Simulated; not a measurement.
Te3As2 (Kalgoorlieite):

```
Te As
1.0
     7.17865   -2.00995    0.00000
     7.17865    2.00995    0.00000
    -0.88117    0.00000    9.85970
Te As
6 4
Direct
  0.62560 0.62560 0.96450
  0.37440 0.37440 0.03550
  0.22230 0.22230 0.66100
  0.77770 0.77770 0.33900
  0.97110 0.97110 0.71320
  0.02890 0.02890 0.28680
  0.38670 0.38670 0.55940
  0.61330 0.61330 0.44060
  0.79740 0.79740 0.85920
  0.20260 0.20260 0.14080
```

```yaml
Program: an electronic-structure code
Task: relaxation of cell and atoms
Functional: r2SCAN
Potentials_or_basis: built-in PAW
Cutoff: "500 eV (not typed: the program's choice for these potentials)"
k_mesh: 7 × 7 × 3
Occupations: fermi-dirac, width 0.05 eV
Spin: no spin polarisation
```

At the start: volume 28.45 Å³/atom.

Problem. Where does the relaxation end?

Solution. It ends after 8 steps and the volume is 30.72 Å³/atom (+8.0 %); space group C2/m (No. 12, to 0.05 Å).

Step by step:
```csv
step,energy change (eV),largest force (eV/Å),volume (Å³)
1,0.0000,0.1355,284.53
2,-0.0286,0.3347,312.16
3,-0.1044,0.1066,304.35
4,-0.1098,0.0703,304.37
5,-0.1135,0.0354,305.78
6,-0.1147,0.0235,307.08
7,-0.1150,0.0096,307.17
8,-0.1183,0.0096,307.17
```

Final structure:
```
Te As
1.0
     7.51074   -2.01610    0.06943
     7.51074    2.01610    0.06943
    -0.82658    0.00000   10.13492
Te As
6 4
Cartesian
  8.6889 0.0000 9.9357
  5.5060 0.0000 0.3381
  2.7897 0.0000 6.7955
  11.4052 0.0000 3.4783
  13.8279 0.0000 7.3396
  0.3670 0.0000 2.9342
  5.2209 0.0000 5.7910
  8.9740 0.0000 4.4828
  11.1950 0.0000 8.8158
  2.9999 0.0000 1.4580
```

Caveat: the plane-wave basis is chosen anew once the cell has moved, so the energies of steps on either side of that aren't comparable; the PAW data sets come from PBE, with cores solved anew for the run's functional, which leaves a small shift of forces and pressure.

Time and hardware: the r2SCAN cell relaxation behind this (10 atoms in its input) took 4.8 min of wall time on 4 threads of Arm Neoverse V2, with a peak memory of 2.7 GiB. Command: `dft run input.yaml --threads 4 --pin off --max-ram 11264MiB --backend cpu --events-out ev --progress --plain --runs-dir out`. The host was shared, so the time is rough. The program was a development build.
